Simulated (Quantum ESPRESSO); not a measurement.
Here is a Quantum ESPRESSO 7.5 calculation.

File pw.in:

```
&CONTROL
  calculation = 'scf'
  prefix = 'pwscf'
  outdir = './tmp'
  pseudo_dir = './pseudo'
  tprnfor = .true.
  tstress = .true.
  disk_io = 'low'
/
&SYSTEM
  ibrav = 0
  celldm(1) = 8
  nat = 6
  ntyp = 2
  ecutwfc = 45
  ecutrho = 360
  nbnd = 24
  input_dft = 'XC-000I-000I-120L-135L-000I-000I'
  occupations = 'smearing'
  smearing = 'fd'
  degauss = 0.00367493
/
&ELECTRONS
  conv_thr = 1.2d-09
  electron_maxstep = 120
  mixing_beta = 0.5
/
ATOMIC_SPECIES
Si    28.0850 si_pbe_v1.uspp.F.UPF
O     15.9990 o_pbe_v1.2.uspp.F.UPF
CELL_PARAMETERS alat
  0.9999412561570   0.0000000000000   0.0000000000000
  0.0000000000000   0.9999412561570   0.0000000000000
  0.0000000000000   0.0000000000000   0.6362459835061
ATOMIC_POSITIONS crystal
Si     0.0000000000    0.0000000000    0.0000000000
Si     0.5000000000    0.5000000000    0.5000000000
O      0.8068390000    0.1931610000    0.5000000000
O      0.3068390000    0.3068390000    0.0000000000
O      0.1931610000    0.8068390000    0.5000000000
O      0.6931610000    0.6931610000    0.0000000000
K_POINTS automatic
4 4 8 1 1 1
```

Contents of scf2.in:

```
&CONTROL
  calculation = 'scf'
  prefix = 'pwscf'
  outdir = './tmp'
  pseudo_dir = './pseudo'
  tprnfor = .true.
  tstress = .true.
  disk_io = 'low'
/
&SYSTEM
  ibrav = 0
  celldm(1) = 8
  nat = 6
  ntyp = 2
  ecutwfc = 45
  ecutrho = 360
  nbnd = 24
  input_dft = 'XC-000I-000I-120L-135L-000I-000I'
  occupations = 'fixed'
/
&ELECTRONS
  conv_thr = 1d-13
  electron_maxstep = 120
  mixing_beta = 0.5
  startingpot = 'file'
  startingwfc = 'file'
/
ATOMIC_SPECIES
Si    28.0850 si_pbe_v1.uspp.F.UPF
O     15.9990 o_pbe_v1.2.uspp.F.UPF
CELL_PARAMETERS alat
  0.9999412561570   0.0000000000000   0.0000000000000
  0.0000000000000   0.9999412561570   0.0000000000000
  0.0000000000000   0.0000000000000   0.6362459835061
ATOMIC_POSITIONS crystal
Si     0.0000000000    0.0000000000    0.0000000000
Si     0.5000000000    0.5000000000    0.5000000000
O      0.8068390000    0.1931610000    0.5000000000
O      0.3068390000    0.3068390000    0.0000000000
O      0.1931610000    0.8068390000    0.5000000000
O      0.6931610000    0.6931610000    0.0000000000
K_POINTS automatic
4 4 8 1 1 1
```

File ph.in:

```
dielectric of SiO2
&INPUTPH
  prefix = 'pwscf'
  outdir = './tmp'
  tr2_ph = 1d-18
  fildyn = 'dyn'
  niter_ph = 90
  alpha_mix(1) = 0.7
  epsil = .true.
  trans = .false.
  zeu = .true.
/
0.0000000000 0.0000000000 0.0000000000
```

Potentials or basis: GBRV 1.5 PBE.

Run with:

```console
$ OMP_NUM_THREADS=1 pw.x -in pw.in > pw.out
$ OMP_NUM_THREADS=1 pw.x -in scf2.in > scf2.out
$ OMP_NUM_THREADS=1 ph.x -in ph.in > ph.out
```

Estimate the electronic dielectric tensor (diagonal).

3.47, 3.47, 3.64.

What does it give for the Born charges (mean of the diagonal)?

Si +3.93; O -1.97 e.

Estimate the pressure.

-4.7 GPa.

Estimate the largest force.

0.021 eV/Å.

Stress tensor (GPa, compression positive):
```
-4.35  0.00  0.00
 0.00 -4.35  0.00
 0.00  0.00 -5.43
```

Caveat: the potentials were made for another functional, which shifts forces and pressure; the cell is more than 3 GPa from zero pressure, which shifts response properties.

Run time: the Quantum ESPRESSO run behind this (6 atoms in its input) needed 4.7 min (wall time) on one thread of Intel Xeon at 2.5 GHz (Skylake/Cascade Lake). The host was shared with other jobs.
